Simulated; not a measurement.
**LaF3 under changes of volume**

One of the cells (12.598 Å³/atom); the others are scaled copies at fixed shape and fractional positions:

```
La F
1.0
     0.00000    2.93164    2.93164
     2.93164    0.00000    2.93164
     2.93164    2.93164    0.00000
La F
1 3
Direct
  0.00000 0.00000 0.00000
  0.75000 0.75000 0.75000
  0.25000 0.25000 0.25000
  0.50000 0.50000 0.50000
```

Measurements of this composition are mostly on another form, of space group No. 165.

| Property | Result |
| --- | --- |
| Program | unnamed code |
| Functional | RPBE |
| Potentials or basis | built-in PAW |
| Cutoff | 420 eV (not typed: the program's choice for these potentials) |
| k mesh | 8 × 8 × 8 |
| Occupations | gaussian, width 0.1 eV |
| Spin | no spin polarisation |

```csv
volume (Å³/atom),energy over the lowest point (meV/atom),pressure (GPa),gap on the mesh (eV)
11.842,?,?,?
12.094,33.56,10.9,5.15
12.346,18.80,7.9,5.01
12.598,8.63,5.1,4.87
12.850,2.49,2.7,4.74
13.102,0.00,0.5,4.60
13.354,0.82,-1.5,4.47
```

Question: What does the run at 11.842 Å³/atom give?

Answer: Energy over the lowest point 53.40 meV/atom; pressure 14.3 GPa; gap on the mesh 5.27 eV.

Worked out: A Birch-Murnaghan fit of order 3 (a polynomial in V^(-2/3)) to the other rows has its minimum at 13.16 Å³/atom with B0 = V·E''(V) = 106 GPa and B' = 4.6. It gives 53.36 meV/atom at 11.842 Å³/atom, against the run's 53.40, and -dE/dV = 14.3 GPa, against 14.3. A straight line through the other rows of the gap, of slope -6.86 eV per unit of ln V, extrapolates to 5.30 eV, against the run's 5.27.

Energies are extrapolated to zero smearing.

Caveats: spin-orbit coupling is left out, which moves the levels of the heavy elements; the PAW data sets come from PBE, with cores solved anew for the run's functional, which leaves a small shift of forces and pressure.

A mesh can miss the band edges.

Time and hardware: 7 timed runs behind this (RPBE single point; inputs of 4 atoms) took 0.76 to 1 s of wall time each (median 0.81 s), on 2 threads of AMD EPYC 7R13 (Zen 3). Launch command: `dft run input.yaml --threads 2 --pin off --max-ram 5632MiB --backend cpu --events-out ev --progress --plain --runs-dir out`. The hosts were shared, and the program was a development build.
